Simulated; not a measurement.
# Cu (fcc): from the first guess to the electronic structure

Task: find the zero-pressure cell of Cu (fcc) and describe its electrons. The run doesn't test whether this is the element's stable form.

Computed with an electronic-structure code (DFT PBEsol, scalar-relativistic, plane waves, PAW, unless a step's input says otherwise).

**The experiment to reproduce.**

From “Multiple origins of extra electron diffractions in fcc metals”, 2023, arxiv:2311.10326, for a bulk crystal of Cu at 300 K: lattice constant a 3.615 Å.

The runs below are set against these values where they give the same quantity.

### Step 1. The structure to begin with

It takes space group Fm-3m (No. 225, cubic). Conventional cell: a = 3.610 Å, b = 3.610 Å, c = 3.610 Å, α = 90.00°, β = 90.00°, γ = 90.00°. Cu (site symmetry m-3m) is surrounded by 12 Cu at 2.55 Å.

Structure file:

```xyz
1
Lattice="0.0000 1.8050 1.8050 1.8050 0.0000 1.8050 1.8050 1.8050 0.0000" Properties=species:S:1:pos:R:3 pbc="T T T"
Cu    0.0000    0.0000    0.0000
```

### Step 2. At the starting volume

input.yaml reads:

```yaml
crystal:
  lattice:
    - [0.0, 1.805, 1.805]
    - [1.805, 0.0, 1.805]
    - [1.805, 1.805, 0.0]
  atoms:
    - { symbol: Cu, position: [0.0, 0.0, 0.0] }
basis:
  ecutwfc: 420
  ecutrho_ratio: 4
kpoints:
  mp_grid: { grid: [20, 20, 20] }
hamiltonian:
  xc: pbesol
scf:
  occupations: { method: gaussian, width: 0.05 }
output:
  forces: true
  stress: true
  eigenvalues: true
```

Output:

```text
Warning: RAYON_NUM_THREADS=4 ignored (pool sized by the plan → 4); use --threads N
Engine: dft, x86_64-unknown-linux-gnu
Pseudopotentials: kind: paw
Pseudopotential: Cu, paw, valence charge 19, recommended cutoff 420 eV (normal), Cu.paw
Functional definition: PBEsol
  exchange = pbesol_x
  correlation = pbesol_c
Crystal: 1 atoms, lattice volume = 11.761 Å³
Basis set: ecut = 420 eV, 259 PW (Γ), exchange–correlation on 36×36×36 points (8 copies of the dense FFT grid, shifted against one another)
Bands: 14, of which v1, the nominal top of the filled ones, is band 10 counted from 1 (9 counted from 0)
Symmetry: 48 space group operations
Space group: Fm-3m (ITA 225), of the structure as read, at distance tolerance 2.3e-5 Å
k-points: 256 of 8000
Non-local potential: Cu, projectors of the file, l = 0: 3, l = 1: 2, l = 2: 3, l = 3: 1
PAW form: soft (Blöchl's): semilocal exchange-correlation on the pseudo side does not see the compensation charge
PAW frozen core: Cu, regenerated for the run's functional, and the local potential with it (the file was generated under x = pbe(κ = 0.804, μ = 0.2195149727645171), c = pbe(β = 0.06672455060314922))
PAW one-centre angular grid: Cu, 590 points (default); XC on 64 Gauss nodes
Initial density: superposition of atomic densities (neutral atoms: chi_scale 0, normalization atom), corrected by the library's trained network
Initial wavefunctions: pseudopotential atomic-orbital guess
Functional: x = pbesol(κ = 0.804, μ = 0.12345679012345678), c = pbesol(β = 0.046)
SCF iter   1: F=—  HF=-6588.771306 eV  |F-HF|=—  |Δ(HF+E_count)|=         —  Δρ=2.05e-2  dr2=2.56e-2  ethr=1.77e-3  ⟨swp⟩=5.7  Hψ=18129  notcnv=0
preconditioner: auto → none  [insulator: Δε(μ)=0.063 eV  Ē_g=16.953 eV  σ=0.050 eV  W_gap=0.57  n_scr=0 (ndim 8)  ℏωp=35.9 eV  f_vac=0.000  D(μ)=0.30/eV (n_scr^D=0)  ε∞_Penn≈5.5]
SCF iter   2: F=—  HF=-6588.765354 eV  |F-HF|=—  |Δ(HF+E_count)|=   5.95e-3  Δρ=8.62e-4  dr2=3.08e-5  ethr=1.35e-4  ⟨swp⟩=2.8  Hψ=7692  notcnv=0  defer=109
SCF iter   3: F=—  HF=-6588.765347 eV  |F-HF|=—  |Δ(HF+E_count)|=   7.71e-6  Δρ=9.23e-4  dr2=4.07e-5  ethr=1.62e-7  ⟨swp⟩=2.0  Hψ=5960  notcnv=0  defer=109
SCF iter   4: F=—  HF=-6588.765370 eV  |F-HF|=—  |Δ(HF+E_count)|=   2.38e-5  Δρ=7.28e-5  dr2=2.66e-7  ethr=1.62e-7  ⟨swp⟩=1.0  Hψ=3479  notcnv=0  defer=109
iter 5 did not close the SCF: its close was put off for the readings that it lacked (scf_convergence_deferred on its scf_iter line)
SCF iter   5: F=-6588.765370 eV  HF=-6588.765370 eV  |F-HF|=1.56e-10  |Δ(HF+E_count)|=   2.20e-7  Δρ=3.09e-6  dr2=6.60e-10  ethr=1.40e-9  ⟨swp⟩=2.0  Hψ=4807  notcnv=0  defer=109
SCF iter   6: F=-6588.765370 eV  HF=-6588.765370 eV  |F-HF|=1.27e-11  |Δ(HF+E_count)|=  1.65e-10  Δρ=3.67e-7  dr2=5.49e-12  ethr=3.47e-12  ⟨swp⟩=2.7  Hψ=12024  notcnv=0
SCF 1 converged in 6 iterations: F = -6588.765370 eV  dr2 = 5.49e-12
SCF converged after 6 iterations
Free energy (F): -6588.765370 eV
Harris-Foulkes:  -6588.765370 eV  (|F-HF|=1.27e-11)
Internal energy: -6588.765079 eV  (E = F + TS)
E sigma→0 (E₀):  -6588.765225 eV
Entropy (-TS):   -0.000291 eV (-0.291 meV/atom)
Fermi energy:    16.635456 eV
--- Per-component energies (eV) ---
  E_band       = -359.684438
  E_kinetic    = 300.108684
  E_local      = -4041.955556  (includes V_loc(G=0)·N_el)
  E_nonlocal   = 391.516928
  E_hartree    = 1777.709593
  E_xc         = -89.020517
  E_vxc        = -115.381715  (∫ρ·V_xc dr)
  E_paw        = -1626.311251  (= ΣΔE_a)
  E_vpaw       = -449.392406  (= ΣTr[D̂ρ^β])
  E_aug_tail   = 0.000258  (compensation charges beyond the density's cutoff)
  E_ewald      = -3301.019422
  E_core_change = 0.206202  (= ΣΔE_core)
  E_smearing   = -0.000291  (= −TS)
  E_closure    = -0.000000  (closes the sum)
  Σ components = -6588.765370   (vs F -6588.765370, Δ=0.00e0)
--- Forces (eV/Å), atoms counted from 1 ---
  atom   1  Cu    -0.00000000     0.00000000     0.00000000
  max |Σ_I F_I| component: 1.40e-31 eV/Å
--- Stress (GPa, compression-positive) ---
       -5.907360       0.000000       0.000000
        0.000000      -5.907360       0.000000
        0.000000       0.000000      -5.907360
  P = ⅓ Tr σ = -5.9074 GPa (-59.074 kbar)
--- Band table (eV; the first three rows and the last of 256) ---
  k-point 0: bands = ["-95.5878", "-53.0495", "-53.0495", "-53.0495", "7.1945", "13.6584", "13.6584", "13.6584", "14.5077", "14.5077", "39.2915", "41.8114", "41.8114", "41.8114"]
  k-point 1: bands = ["-95.5875", "-53.0522", "-53.0499", "-53.0499", "7.2861", "13.6384", "13.6763", "13.6763", "14.5005", "14.5005", "38.7779", "40.6080", "41.5050", "41.5050"]
  k-point 2: bands = ["-95.5864", "-53.0600", "-53.0510", "-53.0510", "7.5585", "13.5827", "13.7242", "13.7242", "14.4843", "14.4843", "36.7173", "40.0029", "40.9116", "40.9116"]
  k-point 255: bands = ["-95.5689", "-53.1233", "-53.1233", "-53.0924", "12.5163", "13.1301", "13.1301", "14.4621", "15.2313", "22.8385", "22.8385", "24.9802", "25.4207", "44.8529"]
```

It took 0.43 s on 4 threads of an x86-64 CPU, shared host; peak memory 0.38 GiB.

In short: volume 11.761 Å³/atom, pressure -5.91 GPa, a metal on this mesh.

### Step 3. Next volume: 11.298 Å³/atom

Changes to input.yaml since step 2:

```diff
@@ -2,5 +2,5 @@
   lattice:
-    - [0.0, 1.805, 1.805]
-    - [1.805, 0.0, 1.805]
-    - [1.805, 1.805, 0.0]
+    - [0.0, 1.7809868751, 1.7809868751]
+    - [1.7809868751, 0.0, 1.7809868751]
+    - [1.7809868751, 1.7809868751, 0.0]
   atoms:
```

Output:

```text
Warning: RAYON_NUM_THREADS=4 ignored (pool sized by the plan → 4); use --threads N
[... 6 set-up lines as earlier in the session ...]
Crystal: 1 atoms, lattice volume = 11.298 Å³
Basis set: ecut = 420 eV, 229 PW (Γ), exchange–correlation on 36×36×36 points (8 copies of the dense FFT grid, shifted against one another)
Bands: 14, of which v1, the nominal top of the filled ones, is band 10 counted from 1 (9 counted from 0)
[... 1 set-up line as earlier in the session ...]
Space group: Fm-3m (ITA 225), of the structure as read, at distance tolerance 2.2e-5 Å
k-points: 256 of 8000
[... 7 set-up lines as earlier in the session ...]
SCF iter   1: F=—  HF=-6588.779566 eV  |F-HF|=—  |Δ(HF+E_count)|=         —  Δρ=2.03e-2  dr2=2.38e-2  ethr=1.77e-3  ⟨swp⟩=5.7  Hψ=18115  notcnv=0
preconditioner: auto → none  [metal: Δε(μ)=0.024 eV  Ē_g=17.449 eV  σ=0.050 eV  W_gap=0.26  n_scr=0 (ndim 8)  ℏωp=36.6 eV  f_vac=0.000  D(μ)=0.34/eV (n_scr^D=0)]
SCF iter   2: F=—  HF=-6588.773895 eV  |F-HF|=—  |Δ(HF+E_count)|=   5.67e-3  Δρ=9.45e-4  dr2=4.38e-5  ethr=1.25e-4  ⟨swp⟩=2.8  Hψ=7687  notcnv=0  defer=109
SCF iter   3: F=—  HF=-6588.773881 eV  |F-HF|=—  |Δ(HF+E_count)|=   1.32e-5  Δρ=9.25e-4  dr2=3.67e-5  ethr=2.30e-7  ⟨swp⟩=2.0  Hψ=5923  notcnv=0  defer=109
SCF iter   4: F=—  HF=-6588.773905 eV  |F-HF|=—  |Δ(HF+E_count)|=   2.33e-5  Δρ=6.45e-5  dr2=1.72e-7  ethr=1.93e-7  ⟨swp⟩=1.0  Hψ=3475  notcnv=0  defer=109
iter 5 did not close the SCF: its close was put off for the readings that it lacked (scf_convergence_deferred on its scf_iter line)
SCF iter   5: F=-6588.773904 eV  HF=-6588.773904 eV  |F-HF|=6.46e-11  |Δ(HF+E_count)|=   3.62e-7  Δρ=2.64e-6  dr2=3.61e-10  ethr=9.05e-10  ⟨swp⟩=2.3  Hψ=5080  notcnv=0  defer=109
SCF iter   6: F=-6588.773904 eV  HF=-6588.773904 eV  |F-HF|=9.09e-13  |Δ(HF+E_count)|=  1.51e-10  Δρ=1.07e-7  dr2=4.29e-13  ethr=1.90e-12  ⟨swp⟩=2.6  Hψ=11713  notcnv=0
SCF 1 converged in 6 iterations: F = -6588.773904 eV  dr2 = 4.29e-13
SCF converged after 6 iterations
Free energy (F): -6588.773904 eV
Harris-Foulkes:  -6588.773904 eV  (|F-HF|=9.09e-13)
Internal energy: -6588.773539 eV  (E = F + TS)
E sigma→0 (E₀):  -6588.773722 eV
Entropy (-TS):   -0.000366 eV (-0.366 meV/atom)
Fermi energy:    17.529755 eV
--- Per-component energies (eV) ---
  E_band       = -344.998777
  E_kinetic    = 300.670637
  E_local      = -3967.548418  (includes V_loc(G=0)·N_el)
  E_nonlocal   = 391.067102
  E_hartree    = 1747.574539
  E_xc         = -89.417411
  E_vxc        = -115.910800  (∫ρ·V_xc dr)
  E_paw        = -1625.799193  (= ΣΔE_a)
  E_vpaw       = -448.426598  (= ΣTr[D̂ρ^β])
  E_aug_tail   = 0.000215  (compensation charges beyond the density's cutoff)
  E_ewald      = -3345.527213
  E_core_change = 0.206202  (= ΣΔE_core)
  E_smearing   = -0.000366  (= −TS)
  E_closure    = 0.000000  (closes the sum)
  Σ components = -6588.773904   (vs F -6588.773904, Δ=0.00e0)
--- Forces (eV/Å), atoms counted from 1 ---
  atom   1  Cu    -0.00000000     0.00000000     0.00000000
  max |Σ_I F_I| component: 2.88e-32 eV/Å
--- Stress (GPa, compression-positive) ---
        0.250475       0.000000       0.000000
        0.000000       0.250475       0.000000
        0.000000      -0.000000       0.250475
  P = ⅓ Tr σ = 0.2505 GPa (2.505 kbar)
--- Band table (eV; the first three rows and the last of 256) ---
  k-point 0: bands = ["-94.8024", "-52.2534", "-52.2534", "-52.2534", "7.7657", "14.4171", "14.4171", "14.4171", "15.3211", "15.3211", "40.5013", "43.3310", "43.3310", "43.3310"]
  k-point 1: bands = ["-94.8020", "-52.2565", "-52.2539", "-52.2539", "7.8600", "14.3956", "14.4361", "14.4361", "15.3133", "15.3133", "40.0309", "42.0560", "43.0205", "43.0205"]
  k-point 2: bands = ["-94.8007", "-52.2658", "-52.2552", "-52.2552", "8.1403", "14.3359", "14.4870", "14.4870", "15.2959", "15.2959", "38.0494", "41.3264", "42.4217", "42.4217"]
  k-point 255: bands = ["-94.7795", "-52.3396", "-52.3396", "-52.3035", "13.1938", "13.8509", "13.8509", "15.2704", "16.0910", "23.8801", "23.8801", "26.0662", "26.6830", "46.3434"]
```

Run time: 0.43 s. Hardware: 4 threads of an x86-64 CPU, shared host; peak memory 0.37 GiB.

Result: volume 11.298 Å³/atom, pressure 0.25 GPa, no gap.

(Part 1 of 2 ends here.)
